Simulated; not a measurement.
TaNi3: equation of state with PBE

The system is TaNi3.

```
Ta Ni
1.0
     0.00000    2.55115    3.70454
     2.54639    0.00000    3.70454
     2.54639    2.55115    0.00000
Ta Ni
1 3
Direct
  0.00000 0.00000 0.00000
  0.75000 0.75000 0.75000
  0.25000 0.25000 0.25000
  0.50000 0.50000 0.50000
```

The cell comes from a database or a generator and needn't be the stable form of this composition.

- Program: an electronic-structure code
- Task: equation of state
- Functional: PBE
- Potentials or basis: built-in PAW
- Cutoff: 420 eV
- Density cutoff: 1680 eV
- k mesh: 8 × 8 × 8
- Occupations: fermi-dirac, width 0.05 eV
- Spin: collinear spin, ferromagnetic start
- Starting moments: [0.0, 1.0, 1.0, 1.0] μB

| Property | Result |
| --- | --- |
| Equilibrium volume | 12.39 Å³/atom |
| Bulk modulus at fixed shape and positions | 220 GPa |
| Pressure derivative of the bulk modulus | 4.5 |

Energy against volume, from the lowest point:
```tsv
volume (Å³/atom)	energy (meV/atom)
11.311	75.67
11.551	43.63
11.792	20.97
12.033	6.71
12.273	0.00
12.514	0.08
12.755	6.24
```

All runs of the series together: 100 s on 2 threads of Intel(R) Xeon(R) Processor @ 2.70GHz, on a shared host.

Caveat: the cell was scaled at fixed shape and fractional positions, which overstates the stiffness of a crystal with free parameters, most of all of layers and chains. Spin-orbit coupling is left out, which matters for the levels of Ta.
